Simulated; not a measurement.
## What DFT gives for LiGe

```
Ge Li
1.0
     0.00000    0.00000    5.78430
     4.88225   -4.88225    2.89215
     4.88225    4.88225   -2.89215
Ge Li
8 8
Direct
  0.55560 0.15920 0.05560
  0.21480 0.44440 0.15920
  0.15920 0.34080 0.44440
  0.00000 0.05560 0.34080
  0.44440 0.84080 0.94440
  0.78520 0.55560 0.84080
  0.84080 0.65920 0.55560
  0.00000 0.94440 0.65920
  0.95700 0.19500 0.95700
  0.65200 0.54300 0.19500
  0.69500 0.30500 0.54300
  0.50000 0.95700 0.30500
  0.04300 0.80500 0.04300
  0.34800 0.45700 0.80500
  0.30500 0.69500 0.45700
  0.50000 0.04300 0.69500
```

Level: PBE, no spin polarisation; 420 eV; 5×5×5 Γ-centred mesh; fermi-dirac occupations (width 0.1 eV); the program, fixed geometry.

Question: Where is the largest force?

Answer: The largest is on Li13 (and as large on other atoms): 0.12 eV/Å, components (-0.06, -0.10, 0.05). It makes 122° with the line to a nearest neighbour, Ge2 at 2.64 Å.

Question: What is the formation energy?

Answer: -0.28 eV an atom against the elements' usual phases (free molecules for gases, crystals otherwise, with no correction for O₂ or N₂), so it is bound against them; other compounds may still compete. Relaxing would lower it.

Question: Describe some of the short contacts.

Answer: Ge–Ge at 2.55 Å: least valence density 0.41 e/Å³ and ELF 0.65 there. Ge–Li at 2.64 Å: least valence density 0.10 e/Å³ and ELF 0.05 there. Li–Li at 2.89 Å: least valence density 0.05 e/Å³ and ELF 0.05 there. Both are smooth PAW fields, read partly inside the augmentation spheres.

Question: Metal or insulator?

Answer: It is a metal, with about 1.2 states/eV a cell as the mean within 0.25 eV of the Fermi level, mostly Ge p (70 %).

Question: Is the cell too large or too small?

Answer: The pressure is 0.9 GPa (compression positive), so with the atoms held at these fractions the cell would first expand.

Cost: the run behind this (16 atoms in its input) took 2.6 min of wall time on one thread (processor not recorded). The program was a development build.
